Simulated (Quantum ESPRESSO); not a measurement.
Crystal: Fe.

```
Fe
1.0
    -1.44300    1.44300    1.44300
     1.44300   -1.44300    1.44300
     1.44300    1.44300   -1.44300
Fe
1
Direct
  0.00000 0.00000 0.00000
```

Base run:

* Program: Quantum ESPRESSO 7.5
* Functional: PBEsol
* Potentials or basis: GBRV 1.5 PBEsol
* Cutoff: 762 eV
* Density cutoff: 6095 eV
* k mesh: 9 × 9 × 9
* Occupations: fermi-dirac, width 0.05 eV
* Spin: no spin polarisation

Its results: band gap on the k mesh none (metal or under the smearing width); pressure -34.9 GPa.

Q: The run is repeated on the same cell with these changes: spin from no spin polarisation to collinear spin, ferromagnetic start. What comes out?

A: Band gap on the k mesh none (metal or under the smearing width); pressure -14.2 GPa; net moment 2.46 μB per cell; site moments Fe +2.50 μB.

Caveats: the pressure on the cell as given is tens of GPa (some runs).

Timing: of two timed runs behind this, the shorter took 9.2 s of wall time and the longer 19 s, on 2 MPI ranks of Arm Neoverse V2. The hosts were shared with other jobs, which can slow a run.
